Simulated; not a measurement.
# Polymorphs of FePt

The calculation used an electronic-structure code, DFT r2SCAN, scalar-relativistic, plane waves, PAW. Settings: cutoff 500 eV, Γ-centred meshes no coarser than 0.19 Å⁻¹ for metals and 0.3 Å⁻¹ for insulators (2π included), Gaussian smearing.

These are static lattice energies at zero pressure. Only the structures computed here compete, so a lower one can exist. For metals, differences of a few meV/atom aren't resolved. Spin–orbit coupling is left out. The magnetic state reached may not be the lowest. Magnetic atoms first started from parallel or listed moments, and other orders weren't tried. The functional can misorder magnetic and non-magnetic phases.

| # | started from | space group | atoms | V (Å³/atom) | ΔE (meV/atom) | gap on mesh (eV) | net m per atom / largest site m (μB) |
| --- | --- | --- | --- | --- | --- | --- | --- |
| 1 | database cell | P4/mmm (No. 123) | 2 | 13.9 | 0 | 0.00 | 1.78 / 3.29 |
| 2 | caesium chloride type | Pm-3m (No. 221) | 2 | 14.2 | 163 | 0.00 | 1.81 / 3.31 |
| 3 | zinc blende type | F-43m (No. 216) | 2 | 21.3 | 1023 | 0.00 | 2.02 / 3.44 |

The lowest structure: Space group P4/mmm (No. 123), tetragonal, a = 2.731 Å, c = 3.729 Å. Around Fe lie 8 Pt at 2.68 Å and 4 Fe at 2.73 Å; Pt is coordinated by 8 Fe at 2.68 Å and 4 Pt at 2.73 Å. Its energy against the elements is -0.34 eV/atom. Energies over the elements count from the lowest elemental structures computed at the same level, with no empirical corrections.

```cif
data_structure
_symmetry_space_group_name_H-M 'P4/mmm'
_symmetry_Int_Tables_number 123
_cell_length_a 2.7311
_cell_length_b 2.7311
_cell_length_c 3.7291
_cell_angle_alpha 90.000
_cell_angle_beta 90.000
_cell_angle_gamma 90.000
_cell_volume 27.82
loop_
_atom_site_label
_atom_site_type_symbol
_atom_site_symmetry_multiplicity
_atom_site_Wyckoff_symbol
_atom_site_fract_x
_atom_site_fract_y
_atom_site_fract_z
_atom_site_occupancy
Fe1 Fe 1 a 0.00000 0.00000 0.00000 1
Pt1 Pt 1 d 0.50000 0.50000 0.50000 1
```

The second: Space group Pm-3m (No. 221), cubic, a = 3.050 Å. Fe has 8 Pt at 2.64 Å and 6 Fe at 3.05 Å; Pt has 8 Fe at 2.64 Å and 6 Pt at 3.05 Å.

Cost: 9 of the runs behind this needed 7.5 s to 6.6 min of wall time each (median 3.8 min), on 1 to 4 threads of various AMD EPYC, Arm Neoverse and Intel Xeon processors (where recorded). Launch command of the longest: `dft run input.yaml --threads 1 --pin off --max-ram 3072MiB --backend cpu --events-out ev --progress --plain --runs-dir out`. Some hosts were shared with other jobs. The program was a development build.
